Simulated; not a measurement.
A single-point calculation of InGaP2 (R3m) from a database of computed structures with a plane-wave code, at the level r2SCAN. The cell was relaxed with r2SCAN and then strained (biaxial -3.98 % in x and y, z held), with the atoms relaxed again with r2SCAN; k points keep the names of the unstrained zone.

input.yaml:
```yaml
crystal:
  lattice:
    - [1.9275292465, 1.1128595293, 6.5848576661]
    - [-1.9275292465, 1.1128595293, 6.5848576661]
    - [0.0, -2.2257190587, 6.5848576661]
  atoms:
    - { symbol: In, position: [0.5024370216, 0.5024370216, 0.5024370216] }
    - { symbol: Ga, position: [0.0006840777, 0.0006840777, 0.0006840777] }
    - { symbol: P, position: [0.11767803, 0.11767803, 0.11767803] }
    - { symbol: P, position: [0.6291998708, 0.6291998708, 0.6291998708] }
kpoints:
  mp_grid: { grid: [8, 8, 8] }
  band_path:
    path:
      - [0.0, 0.0, 0.0]
      - [-0.5, -0.5, -0.5]
      - [-0.5, -0.1873191962, -0.8126808038]
      - [-0.1873191962, 0.1873191962, -0.5]
      - [0.0, 0.0, -0.5]
      - [0.0, 0.3436595981, -0.3436595981]
      - [-0.3436595981, 0.0, -0.6563404019]
      - [-0.5, 0.0, -0.5]
    npoints: 1
hamiltonian:
  xc: r2scan
scf:
  occupations: { method: fixed }
  n_extra_bands: 5
output:
  forces: true
  stress: true
  eigenvalues: true
```

Command: `dft run input.yaml --threads 4 --pin off --max-ram 4608MiB --backend cpu --events-out ev --progress --plain --runs-dir out`. It took 12 s on 4 threads of Arm Neoverse V1 (shared host), load about 0.7 per core; peak host memory 0.6 GiB.

Q: What will the output look like, and what does it show?

A: The log, with set-up remarks and timings taken out:
```
Functional definition: r2SCAN
Crystal: 4 atoms, lattice volume = 84.750 Å³
Basis set: ecut = 500 eV, 2149 PW (Γ), FFT grids on a1−a3, a2−a3, a3
Bands: 23, of which v1, the nominal top of the filled ones, is band 18 counted from 1 (17 counted from 0)
Symmetry: 6 space group operations
Space group: R3m (ITA 160)
k-points: 65 of 512 (time reversal used)
SCF iter   1: HF=-10921.852611 eV  Δρ=7.86e-3  dr2=3.82e-2
preconditioner: auto → Resta (q_TF=auto, 2.365 Å⁻¹)  ε∞=3.6  [insulator: Δε(μ)=1.328 eV  ℏωp=24.2 eV]
SCF iter   2: HF=-10921.875874 eV  Δρ=2.41e-3  dr2=3.53e-3
SCF iter   3: HF=-10921.875307 eV  Δρ=1.69e-3  dr2=1.26e-3
SCF iter   4: HF=-10921.875424 eV  Δρ=4.48e-4  dr2=1.13e-4
SCF iter   5: HF=-10921.875450 eV  Δρ=6.87e-5  dr2=5.03e-6
SCF iter   6: HF=-10921.875453 eV  Δρ=1.98e-5  dr2=5.01e-7
SCF iter   7: HF=-10921.875453 eV  Δρ=4.07e-6  dr2=1.66e-8
SCF 1 converged in 7 iterations: F = -10921.875453 eV  dr2 = 1.66e-8
Free energy (F): -10921.875453 eV
Fermi energy:    8.074462 eV
--- Forces (eV/Å), atoms counted from 1 ---
  atom   1  In      0.00000      0.00000      0.00032
  atom   2  Ga      0.00000      0.00000    -0.00233
  atom   3  P       0.00000      0.00000    -0.00192
  atom   4  P       0.00000      0.00000      0.00391
--- Stress (GPa, compression-positive) ---
        8.629945       0.000000       0.000000
        0.000000       8.629945       0.000000
        0.000000       0.000000       4.098111
  P = ⅓ Tr σ = 7.1193 GPa (71.193 kbar)
--- Band table (eV; the first three rows and the last of 65) ---
  k-point 0: bands = […, 0.8546, 6.6294, 6.6294, 7.4489, 8.0745, 8.0745, 9.5172, 10.3946, 11.9828, 12.0833, …]
  k-point 1: bands = […, 1.0016, 5.4682, 6.3846, 6.7794, 7.2665, 7.6928, 10.3279, 11.0255, 11.8459, 12.6302, …]
  k-point 2: bands = […, 1.3123, 3.8511, 4.8688, 5.8997, 6.5351, 6.9809, 10.6194, 11.3670, 11.5857, 13.5976, …]
  k-point 64: bands = […, 3.4454, 3.7157, 6.8231, 6.8231, 7.7005, 7.7005, 10.0144, 11.4068, 12.5505, 12.5505, …]
```
Iteration counts and the last digits belong to this one run.

The rows of the band table are 0: (0, 0, 0) = Γ, 1: (0, 0, 1/8), 2: (0, 0, 1/4), 64: (-1/2, -1/2, -1/2) = T.

Levels at the listed points, from bands.tsv (eV from the Fermi energy, bands near the gap, counted from 0):
```tsv
# k_distance	band_13	band_14	band_15	band_16	band_17	band_18	band_19	band_20	band_21
# fermi_ev = 8.074462
# [0, 0, 0] at k_distance = 0.000000
# [-0.5, -0.5, -0.5] at k_distance = 0.477093
# [-0.5, -0.1873191962, -0.8126808038] at k_distance = 1.496342
# [-0.1873191962, 0.1873191962, -0.5] at k_distance = 1.835105
# [0, 0, -0.5] at k_distance = 2.445711
# [0, 0.3436595981, -0.3436595981] at k_distance = 3.028694
# [-0.3436595981, 0, -0.6563404019] at k_distance = 3.352056
# [-0.5, 0, -0.5] at k_distance = 3.861680
# levels_relative_to = fermi_ev
0.000	-1.445	-1.445	-0.626	0.000	0.000	1.443	2.320	3.908	4.009
0.477	-4.359	-1.251	-1.251	-0.374	-0.374	1.940	3.332	4.476	4.476
1.496	-6.234	-4.430	-3.920	-2.775	-2.539	2.437	2.564	5.149	5.484
1.835	-6.234	-4.430	-3.920	-2.775	-2.539	2.437	2.564	5.149	5.484
2.446	-6.018	-3.814	-3.654	-2.704	-1.865	2.111	3.203	4.400	4.529
3.029	-6.217	-4.555	-3.873	-2.884	-2.525	2.190	3.577	4.022	5.782
3.352	-6.217	-4.555	-3.873	-2.884	-2.525	2.190	3.577	4.022	5.782
3.862	-6.605	-3.313	-3.058	-1.693	-1.269	1.349	1.516	2.199	4.722
```
In order the rows are Γ, T, H₂, H₀, L, S₀, S₂, F.

With r2SCAN the valence top lies at Γ and the conduction bottom at F, 1.35 eV higher; the smallest vertical gap, at Γ, is 1.44 eV. Edges are sought over the mesh and the listed points. With the atoms held, the mean pressure is +7.12 GPa (compression positive).

Calculated for a static, non-magnetic cell.

No spin-orbit coupling is included; it can move band edges with weight on the heavy atoms by tenths of an eV.
